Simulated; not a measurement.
The cell is the one relaxed in the Materials Project (mp-288), not relaxed further here; entries there can be hypothetical.

Input and log of a run on PtS: DFT, r2SCAN, all-electron LAPW, scalar-relativistic.

Command: `dft run input.yaml --threads 1 --pin off --max-ram 3072MiB --backend cpu --events-out ev --progress --plain --runs-dir out` The run took about 120 s on 1 thread of a shared machine.

```yaml
crystal:
  lattice:
    - [3.49446173, 0.0, 0.0]
    - [0.0, 3.49446173, 0.0]
    - [0.0, 0.0, 6.11629389]
  atoms:
    - { symbol: Pt, position: [0.5, 0.0, 0.5] }
    - { symbol: Pt, position: [0.0, 0.5, 0.0] }
    - { symbol: S, position: [0.0, 0.0, 0.75] }
    - { symbol: S, position: [0.0, 0.0, 0.25] }
kpoints:
  mp_grid: { grid: [8, 8, 5] }
  band_path:
    path:
      - [0.0, 0.0, 0.0]
      - [0.0, 0.5, 0.0]
      - [0.5, 0.5, 0.0]
      - [0.0, 0.0, 0.0]
      - [0.0, 0.0, 0.5]
      - [0.0, 0.5, 0.5]
      - [0.5, 0.5, 0.5]
      - [0.0, 0.0, 0.5]
      - [0.0, 0.5, 0.0]
    npoints: 8
scf:
  occupations: { method: fermi_dirac, width: 0.01 }
hamiltonian:
  xc: r2scan
  pseudopotentials: { kind: all_electron, lapw: { basis_error: 0.001 } }
output:
  forces: true
  stress: true
  eigenvalues: true
  fatbands: true
  populations: true
  dos: { projected: true, de: 0.2, e_range: [-14, 8] }
```

What the program printed:

```
Pt: projections on atomic orbitals take those of the free atom 1s2 2s2 2p6 3s2 3p6 3d10 4s2 4p6 4d10 4f14 5s2 5p6 5d9 6s1, of charge +0.00 (hamiltonian.pseudopotentials.projection_atoms)
S: projections on atomic orbitals take those of the free atom 1s2 2s2 2p6 3s2 3p4, of charge +0.00 (hamiltonian.pseudopotentials.projection_atoms)
LAPW: plane waves up to 8.959 Å⁻¹, error target 1.0e-3 eV per atom; small_component_spin mean_spin; S in spheres of 1.006 Å, 14 of its electrons in bands, Dirac shells []; Pt in spheres of 1.316 Å, 42 of its electrons in bands, Dirac shells []
Engine: dft
Pseudopotentials: kind: all_electron
Pseudopotential: Pt, LAPW, valence charge 42, Koelling and Harmon's equation, gaussian nucleus
Pseudopotential: S, LAPW, valence charge 14, Koelling and Harmon's equation, gaussian nucleus
Functional definition: r2SCAN
  parameter k0 = 0.174
  parameter k1 = 0.065
  parameter a1 = 4.9479
  exchange = r2scan_x(k0 = k0, k1 = k1, a1 = a1)
  correlation = r2scan_c
Crystal: 4 atoms, lattice volume = 74.688 Å³
Basis set: ecut = 305.79400199994154 eV, 861 PW (Γ), exchange–correlation at level 3
Bands: 68, of which v1, the nominal top of the filled ones, is band 56 counted from 1 (55 counted from 0)
Symmetry: 16 space group operations
Space group: P42/mmc (ITA 131), of the structure as read, at distance tolerance 4.2e-5 Å
k-points: 45 of 320
Non-local potential: Pt, projectors of the file, none
Non-local potential: S, projectors of the file, none
Initial density: superposition of atomic densities (chi_scale 0.1, normalization cell, long waves kept (reshape's long-wave potential 0.00 eV rms))
Initial wavefunctions: plane waves of lowest kinetic energy (no species holds an atomic orbital)
Functional: x = r2scan, c = r2scan; τ floored in thin density (d = 2e-4 eV/Å³)
iter 1 solved again at ethr=6.18e-4 eV; its pass at ethr=1.00e-1 eV (dr2=6.93e-1 eV) is discarded
SCF iter   1: F=—  HF=-1023766.083038 eV  |F-HF|=—  |Δ(HF+E_count)|=         —  Δρ=3.51e-2  dr2=6.94e-1  dr2_τ=5.52e0  ethr=6.18e-4  ⟨swp⟩=2.3  Hψ=19379  notcnv=0
preconditioner: auto → Resta (q_TF=auto, 2.919 Å⁻¹)  ε∞=4.6  [insulator: Δε(μ)=0.974 eV  Ē_g=12.745 eV  σ=0.010 eV  W_gap=1.00  n_scr=36 (ndim 8)  ℏωp=24.3 eV  f_vac=0.180  D(μ)=0.00/eV (n_scr^D=0)  ε∞_Penn≈4.6]
SCF iter   2: F=—  HF=-1023765.835687 eV  |F-HF|=—  |Δ(HF+E_count)|=   2.47e-1  Δρ=1.80e-2  dr2=2.10e-1  dr2_τ=2.96e0  ethr=6.18e-4  ⟨swp⟩=3.0  Hψ=9451  notcnv=0
SCF iter   3: F=—  HF=-1023765.760428 eV  |F-HF|=—  |Δ(HF+E_count)|=   7.53e-2  Δρ=1.24e-2  dr2=6.73e-2  dr2_τ=1.82e-1  ethr=1.87e-4  ⟨swp⟩=2.3  Hψ=9107  notcnv=0
SCF iter   4: F=—  HF=-1023765.798666 eV  |F-HF|=—  |Δ(HF+E_count)|=         —  Δρ=4.21e-3  dr2=1.19e-2  dr2_τ=1.92e-1  ethr=6.01e-5  ⟨swp⟩=2.9  Hψ=9183  notcnv=0
the basis was enlarged: its passes take 6.1 MiB over the memory plan, 1 of 1 planned eigensolver slots
SCF iter   5: F=—  HF=-1023765.799385 eV  |F-HF|=—  |Δ(HF+E_count)|=   7.20e-4  Δρ=1.40e-3  dr2=1.87e-3  dr2_τ=1.06e-2  ethr=1.06e-5  ⟨swp⟩=2.1  Hψ=9094  notcnv=0
iter 6 solved again at ethr=1.34e-7 eV; its pass at ethr=1.67e-6 eV (dr2=1.50e-4 eV) is discarded
SCF iter   6: F=—  HF=-1023765.799547 eV  |F-HF|=—  |Δ(HF+E_count)|=   1.61e-4  Δρ=3.90e-4  dr2=1.50e-4  dr2_τ=9.83e-5  ethr=1.34e-7  ⟨swp⟩=2.0  Hψ=15275  notcnv=0
SCF iter   7: F=—  HF=-1023765.799598 eV  |F-HF|=—  |Δ(HF+E_count)|=   5.08e-5  Δρ=9.82e-5  dr2=9.05e-6  dr2_τ=3.98e-6  ethr=1.34e-7  ⟨swp⟩=2.9  Hψ=8675  notcnv=0
SCF iter   8: F=—  HF=-1023765.799598 eV  |F-HF|=—  |Δ(HF+E_count)|=   7.29e-7  Δρ=2.73e-5  dr2=6.54e-7  dr2_τ=7.14e-7  ethr=8.08e-9  ⟨swp⟩=2.9  Hψ=8639  notcnv=0
SCF iter   9: F=-1023765.799598 eV  HF=-1023765.799598 eV  |F-HF|=1.04e-8  |Δ(HF+E_count)|=   7.08e-8  Δρ=6.13e-6  dr2=4.17e-8  dr2_τ=2.26e-8  ethr=5.84e-10  ⟨swp⟩=3.0  Hψ=8693  notcnv=0
SCF 1 converged in 9 iterations: F = -1023765.799598 eV  dr2 = 4.17e-8
NSCF: frozen V_eff on 65 k-points
SCF converged after 9 iterations
Free energy (F): -1023765.799598 eV
Harris-Foulkes:  -1023765.799598 eV  (|F-HF|=1.04e-8)
Internal energy: -1023765.799598 eV  (E = F + TS)
E sigma→0 (E₀):  -1023765.799598 eV
Fermi energy:    15.002067 eV
--- Per-component energies (eV) ---
  E_band       = -10289.002709
  E_kinetic    = 1159572.103963
  E_xc         = -20913.043050
  E_electrostatic = -2162424.860511  (all electrons and nuclei)
  E_smearing   = -0.000000  (= −TS)
  E_closure    = 0.000000  (closes the sum)
  Σ components = -1023765.799598   (vs F -1023765.799598, Δ=0.00e0)
  Basis errors (estimates in eV, not in F): energy 5.6e-4 per atom: plane waves 5.1e-4 (2.9e-4 summed), levels above the bands 0.0e0, relativity 1.1e-6, radial functions 4.6e-5, core shells 6.7e-7; eigenvalues (radial functions only) 1.6e-6; not estimated: angular momenta, meshes, grids; target (lapw.basis_error) 1.0e-3; muffin-tin radii S 1.006 Å, Pt 1.316 Å
--- Forces (eV/Å), atoms counted from 1 ---
  atom   1  Pt     0.00000000    -0.00000000     0.00000000
  atom   2  Pt    -0.00000000    -0.00000000     0.00000000
  atom   3  S      0.00000000     0.00000000     0.00000000
  atom   4  S      0.00000000     0.00000000     0.00000000
  max |Σ_I F_I| component: 1.42e-29 eV/Å
--- Stress (GPa, compression-positive) ---
        0.012835       0.000000       0.000000
        0.000000       0.012835       0.000000
        0.000000       0.000000      -0.155078
  P = ⅓ Tr σ = -0.0431 GPa (-0.431 kbar)
--- Band table (eV; the first three rows and the last of 45) ---
  k-point 0: bands = ["-292.9471", "-292.9471", "-292.8091", "-292.8091", "-292.7112", "-292.7112", "-292.6868", "-292.6868", "-292.6719", "-292.6719", "-196.5926", "-196.5926", "-139.3126", "-139.3126", "-139.2870", "-139.2870", "-139.2870", "-139.2870", "-85.4800", "-85.4799", "-52.8391", "-52.8390", "-52.8365", "-52.8365", "-52.7056", "-52.7056", "-52.6152", "-52.6152", "-52.5907", "-52.5907", "-52.5644", "-52.5644", "-52.5582", "-52.5582", "-39.4030", "-39.4030", "-39.3226", "-39.3115", "-38.6059", "-38.6059", "-1.3394", "0.8836", "5.6215", "8.2691", "8.2691", "10.3140", "11.2701", "11.6933", "11.8600", "11.8600", "12.4376", "12.4376", "12.4541", "12.7131", "12.7713", "13.1779", "18.3709", "18.3709", "18.8085", "20.4289", "22.1425", "22.2103", "22.7008", "22.7008", "25.3428", "26.0865", "27.7872", "28.8154"]
  k-point 1: bands = ["-292.9471", "-292.9471", "-292.8091", "-292.8091", "-292.7112", "-292.7112", "-292.6868", "-292.6868", "-292.6719", "-292.6719", "-196.5926", "-196.5926", "-139.3126", "-139.3126", "-139.2870", "-139.2870", "-139.2870", "-139.2870", "-85.4800", "-85.4799", "-52.8391", "-52.8390", "-52.8365", "-52.8365", "-52.7056", "-52.7056", "-52.6152", "-52.6152", "-52.5907", "-52.5907", "-52.5644", "-52.5644", "-52.5582", "-52.5582", "-39.4030", "-39.4030", "-39.3216", "-39.3126", "-38.6059", "-38.6059", "-1.1941", "0.5438", "6.1708", "8.2940", "8.2940", "9.9840", "11.3542", "11.3542", "11.3542", "11.5970", "12.4830", "12.6000", "12.7396", "12.9192", "13.1680", "13.1680", "17.7094", "17.7094", "19.3420", "20.6462", "22.0461", "22.0488", "23.5172", "23.5172", "25.4056", "26.1231", "27.9571", "28.5646"]
  k-point 2: bands = ["-292.9471", "-292.9471", "-292.8091", "-292.8091", "-292.7112", "-292.7112", "-292.6868", "-292.6868", "-292.6719", "-292.6719", "-196.5926", "-196.5926", "-139.3126", "-139.3126", "-139.2870", "-139.2870", "-139.2870", "-139.2870", "-85.4800", "-85.4799", "-52.8391", "-52.8390", "-52.8365", "-52.8365", "-52.7056", "-52.7056", "-52.6152", "-52.6152", "-52.5907", "-52.5907", "-52.5644", "-52.5644", "-52.5582", "-52.5582", "-39.4030", "-39.4030", "-39.3188", "-39.3154", "-38.6059", "-38.6059", "-0.7739", "-0.1397", "7.4437", "8.3370", "8.3370", "8.8946", "10.9571", "10.9571", "11.5340", "11.5793", "12.4108", "12.5178", "12.5601", "12.6580", "14.1199", "14.1199", "16.6220", "16.6220", "20.3904", "21.0059", "21.6466", "21.7951", "25.0746", "25.0746", "25.6301", "25.9756", "27.5088", "27.5088"]
  k-point 44: bands = ["-292.9471", "-292.9471", "-292.8091", "-292.8091", "-292.7112", "-292.7112", "-292.6868", "-292.6868", "-292.6719", "-292.6719", "-196.5926", "-196.5926", "-139.3126", "-139.3126", "-139.2871", "-139.2871", "-139.2870", "-139.2870", "-85.4793", "-85.4793", "-52.8390", "-52.8390", "-52.8366", "-52.8366", "-52.7056", "-52.7056", "-52.6152", "-52.6152", "-52.5907", "-52.5907", "-52.5644", "-52.5644", "-52.5583", "-52.5583", "-39.4260", "-39.4240", "-39.3131", "-39.3131", "-38.6193", "-38.6185", "0.4853", "0.5426", "7.9512", "7.9512", "8.7124", "8.9396", "9.0802", "9.0802", "11.5386", "11.9790", "12.1974", "12.1974", "13.3932", "13.3932", "14.4244", "14.4244", "16.2196", "17.2054", "17.7269", "19.0117", "20.9803", "20.9803", "24.0586", "24.0586", "25.7375", "26.7323", "28.1578", "28.2251"]
--- Löwdin populations: 4 sites ---
  site symbol       q [e]
     0     Pt     77.6924
     1     Pt     77.6924
     2      S     16.1479
     3      S     16.1479
  spilling = 0.001699 (of n_electrons = 188.000000)
```
